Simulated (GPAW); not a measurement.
# FePbO3 (Pm-3m) in GPAW: a series of runs

One crystal, FePbO3, is run at these levels: r2SCAN, PBEsol; tasks: band structure.

All numbers are computed with GPAW 26.7.0; they aren't measurements. Logs are shortened: lines on timing, memory, paths and dates and some standing lists are left out, and cuts for length are marked. The log counts tension as positive stress, the text compression.

## 1. The structure

Symmetry: Pm-3m, No. 221, cubic system. Conventional cell: a = 3.948 Å, b = 3.948 Å, c = 3.948 Å, α = 90.00°, β = 90.00°, γ = 90.00°. Around Pb (site symmetry m-3m) lie 12 O at 2.79 Å. Fe (site symmetry m-3m) has 6 O at 1.97 Å as nearest neighbours. O (site symmetry 4/mmm) has 2 Fe at 1.97 Å as nearest neighbours.

Measurements of this composition are mostly on another form, of space group No. 63.

## 2. Band structure, r2SCAN, collinear spin, ferromagnetic start

run.py reads:

```python
from ase import Atoms
from ase.dft.bandgap import bandgap
from ase.io import write
from ase.units import GPa
from gpaw import GPAW, PW

atoms = Atoms(['Pb', 'Fe', 'O', 'O', 'O'],
              cell=[[3.947544, 0.0, 0.0],
                    [0.0, 3.947544, 0.0],
                    [0.0, 0.0, 3.947544]],
              scaled_positions=[[0.0, 0.0, 0.0],
                                [0.5, 0.5, 0.5],
                                [0.0, 0.5, 0.5],
                                [0.5, 0.0, 0.5],
                                [0.5, 0.5, 0.0]],
              pbc=True)
atoms.set_initial_magnetic_moments([0.0, 3.0, 0.0, 0.0, 0.0])

calc = GPAW(mode=PW(800),
            xc='MGGA_X_R2SCAN+MGGA_C_R2SCAN',
            kpts={'size': (6, 6, 6), 'gamma': True},
            occupations={'name': 'fermi-dirac', 'width': 0.05},
            nbands=36,
            convergence={'density': 1e-05, 'energy': 1e-05},
            maxiter=150,
            txt='gpaw.txt')
atoms.calc = calc
energy = atoms.get_potential_energy()
forces = atoms.get_forces()
stress = atoms.get_stress()
calc.write('gs.gpw')
write('result.traj', atoms)
print(f'Energy: {energy:.6f} eV')
print('Forces (eV/A):')
print(forces.round(4))
print('Stress (GPa):', (stress / GPa).round(3))
print('Moments:', calc.get_magnetic_moments().round(3))
print('Fermi level:', round(calc.get_fermi_level(), 4), 'eV')
print(f'Gap: {bandgap(calc)[0]:.4f} eV, direct: {bandgap(calc, direct=True)[0]:.4f} eV')

path = atoms.cell.bandpath('GXMGRX,MR', npoints=60, eps=1e-4)
bs_calc = calc.fixed_density(kpts=path, symmetry='off', nbands=53,
                             convergence={'bands': 'CBM+6.0', 'eigenstates': 1e-6}, txt='bands.txt')
bs = bs_calc.band_structure()
bs.write('bs.json')
print(f'Gap on the path: {bandgap(bs_calc)[0]:.4f} eV')
```

Potentials or basis: GPAW PAW data sets (gpaw-data 1.2.1), pw.

Command:

```bash
$ OMP_NUM_THREADS=1 python run.py
```

gpaw.txt:

```text
__  _  _
 | _ |_)|_||  |
 |__||  | ||/\| - 26.7.0

Input parameters:
  mode=PW(ecut=800.0),
  convergence={'density': 1e-05, 'energy': 1e-05},
  kpts=MonkhorstPack(size=(6, 6, 6), gamma=True),
  maxiter=150,
  nbands=36,
  occupations=Occupations(name='fermi-dirac', width=0.05),
  xc=XC(name='MGGA_X_R2SCAN+MGGA_C_R2SCAN')

Diagonalizing LCAO Hamiltonian
Converting LCAO to pw mode
   .---------.
  /|         |
 * |         |
 | |         |
 |O|   Fe    |
 | .--O------.
 |/    O    /
 Pb--------*

Atoms  # Å, Bohr magnetons
|   | symbol |        x |        y |        z |    initial magnetic moments |
|---|--------|----------|----------|----------|-----------------------------|
| 0 |     Pb | 0.000000 | 0.000000 | 0.000000 | ( 0.0000,  0.0000,  0.0000) |
| 1 |     Fe | 1.973772 | 1.973772 | 1.973772 | ( 0.0000,  0.0000,  3.0000) |
| 2 |      O | 0.000000 | 1.973772 | 1.973772 | ( 0.0000,  0.0000,  0.0000) |
| 3 |      O | 1.973772 | 0.000000 | 1.973772 | ( 0.0000,  0.0000,  0.0000) |
| 4 |      O | 1.973772 | 1.973772 | 0.000000 | ( 0.0000,  0.0000,  0.0000) |

Unit cell  # Å
| periodic |        x |        y |        z |  lengths |    angles |
|----------|----------|----------|----------|----------|-----------|
|      yes | 3.947544 | 0.000000 | 0.000000 | 3.947544 | 90.000000 |
|      yes | 0.000000 | 3.947544 | 0.000000 | 3.947544 | 90.000000 |
|      yes | 0.000000 | 0.000000 | 3.947544 | 3.947544 | 90.000000 |

Number of symmetries: 48
Symmetry operations  # r_c * U_cc + t_c -> r_c
|    | kind |            matrix            |
|----|------|------------------------------|
|  0 |  E   |  1, 0, 0,  0, 1, 0,  0, 0, 1 |
|  1 |  σ   |  1, 0, 0,  0, 1, 0,  0, 0,-1 |
|  2 |  σ   |  1, 0, 0,  0, 0, 1,  0, 1, 0 |
|  3 |  C4  |  1, 0, 0,  0, 0, 1,  0,-1, 0 |
|  4 |  C4  |  1, 0, 0,  0, 0,-1,  0, 1, 0 |
|  5 |  σ   |  1, 0, 0,  0, 0,-1,  0,-1, 0 |
|  6 |  σ   |  1, 0, 0,  0,-1, 0,  0, 0, 1 |
|  7 |  C2  |  1, 0, 0,  0,-1, 0,  0, 0,-1 |
|  8 |  σ   |  0, 1, 0,  1, 0, 0,  0, 0, 1 |
|  9 |  C2  |  0, 1, 0,  1, 0, 0,  0, 0,-1 |
| 10 |  C3  |  0, 1, 0,  0, 0, 1,  1, 0, 0 |
| 11 |  S6  |  0, 1, 0,  0, 0, 1, -1, 0, 0 |
| 12 |  S6  |  0, 1, 0,  0, 0,-1,  1, 0, 0 |
| 13 |  C3  |  0, 1, 0,  0, 0,-1, -1, 0, 0 |
| 14 |  C4  |  0, 1, 0, -1, 0, 0,  0, 0, 1 |
| 15 |  S4  |  0, 1, 0, -1, 0, 0,  0, 0,-1 |
| 16 |  C3  |  0, 0, 1,  1, 0, 0,  0, 1, 0 |
| 17 |  S6  |  0, 0, 1,  1, 0, 0,  0,-1, 0 |
| 18 |  σ   |  0, 0, 1,  0, 1, 0,  1, 0, 0 |
| 19 |  C4  |  0, 0, 1,  0, 1, 0, -1, 0, 0 |
| 20 |  C2  |  0, 0, 1,  0,-1, 0,  1, 0, 0 |
| 21 |  S4  |  0, 0, 1,  0,-1, 0, -1, 0, 0 |
| 22 |  S6  |  0, 0, 1, -1, 0, 0,  0, 1, 0 |
| 23 |  C3  |  0, 0, 1, -1, 0, 0,  0,-1, 0 |
| 24 |  S6  |  0, 0,-1,  1, 0, 0,  0, 1, 0 |
| 25 |  C3  |  0, 0,-1,  1, 0, 0,  0,-1, 0 |
| 26 |  C4  |  0, 0,-1,  0, 1, 0,  1, 0, 0 |
| 27 |  σ   |  0, 0,-1,  0, 1, 0, -1, 0, 0 |
| 28 |  S4  |  0, 0,-1,  0,-1, 0,  1, 0, 0 |
| 29 |  C2  |  0, 0,-1,  0,-1, 0, -1, 0, 0 |
| 30 |  C3  |  0, 0,-1, -1, 0, 0,  0, 1, 0 |
| 31 |  S6  |  0, 0,-1, -1, 0, 0,  0,-1, 0 |
| 32 |  C4  |  0,-1, 0,  1, 0, 0,  0, 0, 1 |
| 33 |  S4  |  0,-1, 0,  1, 0, 0,  0, 0,-1 |
| 34 |  S6  |  0,-1, 0,  0, 0, 1,  1, 0, 0 |
| 35 |  C3  |  0,-1, 0,  0, 0, 1, -1, 0, 0 |
| 36 |  C3  |  0,-1, 0,  0, 0,-1,  1, 0, 0 |
| 37 |  S6  |  0,-1, 0,  0, 0,-1, -1, 0, 0 |
| 38 |  σ   |  0,-1, 0, -1, 0, 0,  0, 0, 1 |
| 39 |  C2  |  0,-1, 0, -1, 0, 0,  0, 0,-1 |
| 40 |  σ   | -1, 0, 0,  0, 1, 0,  0, 0, 1 |
| 41 |  C2  | -1, 0, 0,  0, 1, 0,  0, 0,-1 |
| 42 |  C2  | -1, 0, 0,  0, 0, 1,  0, 1, 0 |
| 43 |  S4  | -1, 0, 0,  0, 0, 1,  0,-1, 0 |
| 44 |  S4  | -1, 0, 0,  0, 0,-1,  0, 1, 0 |
| 45 |  C2  | -1, 0, 0,  0, 0,-1,  0,-1, 0 |
| 46 |  C2  | -1, 0, 0,  0,-1, 0,  0, 0, 1 |
| 47 |  i   | -1, 0, 0,  0,-1, 0,  0, 0,-1 |

BZ-sampling:
  Number of BZ points: 216
  Number of IBZ points: 20

  Monkhorst-Pack size: [6, 6, 6]
  Monkhorst-Pack shift: [0.08333333333333333, 0.08333333333333333, 0.08333333333333333]

K-points  # in reciprocal-cell coordinates
|     |                                coordinates |     weight |
|-----|--------------------------------------------|------------|
|   0 | (  0.00000000,   0.00000000,   0.00000000) | 0.00462963 |
|   1 | (  0.16666667,   0.00000000,   0.00000000) | 0.02777778 |
|   2 | (  0.16666667,   0.16666667,   0.00000000) | 0.05555556 |
|   3 | (  0.16666667,   0.16666667,   0.16666667) | 0.03703704 |
|   4 | (  0.33333333,   0.00000000,   0.00000000) | 0.02777778 |
|   5 | (  0.33333333,   0.16666667,   0.00000000) | 0.11111111 |
|   6 | (  0.33333333,   0.16666667,   0.16666667) | 0.11111111 |
|   7 | (  0.33333333,   0.33333333,   0.00000000) | 0.05555556 |
|   8 | (  0.33333333,   0.33333333,   0.16666667) | 0.11111111 |
|   9 | (  0.33333333,   0.33333333,   0.33333333) | 0.03703704 |
| ... |                                            |            |
|  19 | (  0.50000000,   0.50000000,   0.50000000) | 0.00462963 |

Plane wave coefficients: 3184
Cutoff: 800.0 eV

Spin-components: 2 (collinear spins)
Bands:           36
Projectors:      27
Spin-degeneracy: 1
Datatype:        complex128

Parallelization:
  kpt:    1
  domain: 1
  band:   1

Density:
  Valence electrons: 40.0
  Components: 2
  Grid points: [27 27 27]
  Charge: 0.0  # |e|

Potential:
  Grid points: [27 27 27]

species:
  Pb:
    name:    Lead
    Z:       82.0
    valence: 14
    core:    68
    charge:  0.0  # [|e|]
    compensation charges:
      type: gauss
      rc: 0.38  # [Å]
      lmax: 2
    cutoffs:
      filter: 2.36  # [Å]
      core: 2.43  # [Å]
    projectors
    | kind |    occ | energy [eV] | rcut [Å] |
    |------|--------|-------------|----------|
    |   6s |  2.000 |     -11.969 |    1.259 |
    |   6p |  2.000 |      -3.506 |    1.275 |
    |   5d | 10.000 |     -21.211 |    1.217 |
    |    s |        |      15.243 |    1.259 |
    |    p |        |      23.705 |    1.275 |
    |    d |        |       6.001 |    1.217 |

    Using partial waves for Pb as LCAO basis

  Fe:
    name:    Iron
    Z:       26.0
    valence: 8
    core:    18
    charge:  0.0  # [|e|]
    compensation charges:
      type: gauss
      rc: 0.33  # [Å]
      lmax: 2
    cutoffs:
      filter: 2.06  # [Å]
      core: 2.67  # [Å]
    projectors
    | kind |    occ | energy [eV] | rcut [Å] |
    |------|--------|-------------|----------|
    |   4s |  2.000 |      -5.291 |    1.164 |
    |   4p |  0.000 |      -1.326 |    1.058 |
    |   3d |  6.000 |      -7.505 |    1.058 |
    |    s |        |      21.920 |    1.164 |
    |    p |        |      25.885 |    1.058 |
    |    d |        |      19.706 |    1.058 |

    Using partial waves for Fe as LCAO basis

  O:
    name:    Oxygen
    Z:       8.0
    valence: 6
    core:    2
    charge:  0.0  # [|e|]
    compensation charges:
      type: gauss
      rc: 0.21  # [Å]
      lmax: 2
    cutoffs:
      filter: 1.17  # [Å]
      core: 0.83  # [Å]
    projectors
    | kind |    occ | energy [eV] | rcut [Å] |
    |------|--------|-------------|----------|
    |   2s |  2.000 |     -23.961 |    0.688 |
    |   2p |  4.000 |      -9.029 |    0.598 |
    |    s |        |       3.251 |    0.688 |
    |    p |        |      18.182 |    0.598 |
    |    d |        |       0.000 |    0.619 |

    Using partial waves for O as LCAO basis

Reference energy: -608016.474868  # eV

eigensolver:
  PPCG
  Converge bands: occupied
  niter=2

density mixing:
  MSR1-Mixer
  Pratt-step length: 0.05
  Maximum mixing coefficient: 0.75
  Old densities: 10
  SVD Regularization: 0.005
  Good broyden scale: 1.0
  Trust region scale: 1.0
  Backstep threshold: 4.0
  History deletion threshold: 6.0
  Fourier metric: weight=20.0, sigma=0.015

occupation numbers:
  Fermi-Dirac:
    width: 0.0500  # eV

poisson solver:
  ecut: 6400.0  # eV

xc functional:
  name: MGGA_X_R2SCAN+MGGA_C_R2SCAN with 2 nearest neighbor stencil

convergence criteria:
- Maximum integral of absolute [dens]ity change: 1e-05 electrons / valence electron
- Maximum [total energy] change in last 3 cyles: 1e-05 eV / valence electron
- Maximum integral of absolute [eigenst]ate change: 4e-08 eV^2 / valence electron
maximum number of iterations: 150

SCF iterations
|iter     | |      energy | eigst |  dens |  magmom |
|---------|-|-------------|-------|-------|---------|
|iter:   1| |  -75.857517 | +0.19 |       |  +3.0027|
|iter:   2| |  -62.351717 | -0.96 | -0.76 |  +3.0526|
|iter:   3| |  -59.973295 | -0.88 | -0.81 |  +3.4198|
|iter:   4| |  -60.190456 | -1.98 | -1.20 |  +3.5053|
|iter:   5| |  -60.025267 | -2.31 | -1.24 |  +3.6858|
|iter:   6| |  -60.123840 | -2.44 | -1.56 |  +4.0535|
|iter:   7| |  -60.118912 | -3.65 | -2.20 |  +4.0586|
|iter:   8| |  -60.119591 | -4.36 | -2.50 |  +4.0630|
|iter:   9| |  -60.119695 | -4.93 | -2.83 |  +4.0693|
|iter:  10| |  -60.119720c| -6.14 | -3.63 |  +4.0709|
|iter:  11| |  -60.119723c| -7.25 | -4.01 |  +4.0713|
|iter:  12| |  -60.119723c| -7.99c| -4.42 |  +4.0714|
|iter:  13| |  -60.119723c| -8.24c| -5.11c|  +4.0714|

Converged in 13 steps
Energy contributions relative to reference atoms: (reference = -608016.474868)

Energy contributions:
  Kinetic:          35.582524
  Coulomb:         -36.050426
  Zero:              0.586404
  External:          0.000000
  Xc:              -60.235766
  Entropy:          -0.004918
  Spinorbit:         0.000000
  ----------------------------
  Free energy:     -60.122182
  Extrapolated:    -60.119723

dipole moment: (-27.762212, -27.762212, -27.762212)  # |e|*Ang

Total magnetic moment: (0.000000, 0.000000, 4.071379)

Local magnetic moments
|        x |        y |        z |
|----------|----------|----------|
| 0.000000 | 0.000000 | 0.017458 |  # Pb   0
| 0.000000 | 0.000000 | 3.490786 |  # Fe   1
| 0.000000 | 0.000000 | 0.110343 |  # O    2
| 0.000000 | 0.000000 | 0.110343 |  # O    3
| 0.000000 | 0.000000 | 0.110343 |  # O    4

Fermi level: 6.203
Eigenvalues  # (at kpt = [0.000, 0.000, 0.000])
| band index |      eig [eV] | occ [0-1] |      eig [eV] | occ [0-1] |
|------------|---------------|-----------|---------------|-----------|
|          0 |       -13.142 |     1.000 |       -12.883 |     1.000 |
|        ... |               |           |               |           |
|         13 |         1.523 |     1.000 |         4.978 |     1.000 |
|         14 |         1.523 |     1.000 |         4.978 |     1.000 |
|         15 |         2.887 |     1.000 |         5.060 |     1.000 |
|         16 |         2.887 |     1.000 |         5.060 |     1.000 |
|         17 |         4.468 |     1.000 |         5.060 |     1.000 |
|         18 |         4.468 |     1.000 |         6.639 |     0.000 |
|         19 |         4.468 |     1.000 |         6.639 |     0.000 |
|         20 |         4.861 |     1.000 |         6.639 |     0.000 |
|         21 |         4.861 |     1.000 |         7.363 |     0.000 |
|         22 |         4.861 |     1.000 |         7.363 |     0.000 |
|         23 |        14.341 |     0.000 |        14.517 |     0.000 |
|         24 |        14.341 |     0.000 |        14.517 |     0.000 |
|         25 |        14.341 |     0.000 |        14.517 |     0.000 |
|         26 |        15.212 |     0.000 |        16.586 |     0.000 |
|         27 |        17.138 |     0.000 |        17.219 |     0.000 |
|        ... |               |           |               |           |
|         35 |        25.248 |     0.000 |        26.079 |     0.000 |

No gap
No difference between direct/indirect transitions

Forces  # eV/Ang
|        x |        y |        z |
|----------|----------|----------|
| -0.00000 | -0.00000 | -0.00000 |  # Pb   0
|  0.00000 |  0.00000 |  0.00000 |  # Fe   1
|  0.00000 |  0.00000 |  0.00000 |  # O    2
|  0.00000 |  0.00000 |  0.00000 |  # O    3
|  0.00000 |  0.00000 |  0.00000 |  # O    4

Stress tensor  # eV/Ang^3
|         x |         y |        z |
|-----------|-----------|----------|
|  0.054873 | -0.000000 | 0.000000 |
| -0.000000 |  0.054873 | 0.000000 |
|  0.000000 |  0.000000 | 0.054873 |

# Writing to gs.gpw (mode='')
```

Run time: 16 min. Hardware: 1 thread of Arm Neoverse V1, shared host; peak memory 0.9 GiB.

Results:

```
Free energy             : -60.1222 eV
Pressure                : -8.8 GPa
Band gap along the path : none (metal or under the smearing width)
Net moment              : 4.07 μB per cell
Site moments            : Pb +0.02; Fe +3.49; O +0.11 μB
```

Levels at the corners of the path, in eV from the Fermi level:
Spin up:
| point | band 18 | band 19 | band 20 | band 21 | band 22 | band 23 | band 24 | band 25 | band 26 |
| --- | --- | --- | --- | --- | --- | --- | --- | --- | --- |
| Γ | -1.73 | -1.73 | -1.73 | -1.34 | -1.34 | -1.34 | 8.14 | 8.14 | 8.14 |
| X | -1.61 | -1.61 | -1.28 | -1.28 | -0.25 | -0.18 | 3.57 | 6.95 | 6.95 |
| M | -1.86 | -1.26 | -1.26 | -0.63 | -0.28 | 2.08 | 5.59 | 5.59 | 5.74 |
| Γ | -1.73 | -1.73 | -1.73 | -1.34 | -1.34 | -1.34 | 8.14 | 8.14 | 8.14 |
| R | -2.62 | -0.67 | -0.67 | -0.67 | 2.09 | 2.09 | 7.19 | 7.19 | 7.19 |
| X | -1.61 | -1.61 | -1.28 | -1.28 | -0.25 | -0.18 | 3.57 | 6.95 | 6.95 |
| M | -1.86 | -1.26 | -1.26 | -0.63 | -0.28 | 2.08 | 5.59 | 5.59 | 5.74 |
| R | -2.62 | -0.67 | -0.67 | -0.67 | 2.09 | 2.09 | 7.19 | 7.19 | 7.19 |
Spin down:
```
point  band 16  band 17  band 18  band 19  band 20  band 21
    Γ    -1.14    -1.14    -1.14     0.44     0.44     0.44
    X    -0.91    -0.91     0.26     0.44     1.16     1.72
    M    -2.45    -1.34    -0.06     1.78     1.78     1.91
    Γ    -1.14    -1.14    -1.14     0.44     0.44     0.44
    R    -0.10    -0.10    -0.10     1.77     1.77     1.77
    X    -0.91    -0.91     0.26     0.44     1.16     1.72
    M    -2.45    -1.34    -0.06     1.78     1.78     1.91
    R    -0.10    -0.10    -0.10     1.77     1.77     1.77
```

Caveat: the PAW data sets were made with another functional, which shifts forces and pressure a little; spin-orbit coupling is left out, which moves the levels of the heavy elements; a cell with one magnetic atom can't hold antiferromagnetic order, which such compounds often take; semilocal functionals often make such compounds metallic where correlation or magnetic order opens a gap, which also shifts bond lengths.

(Part 1 of 2 ends here.)
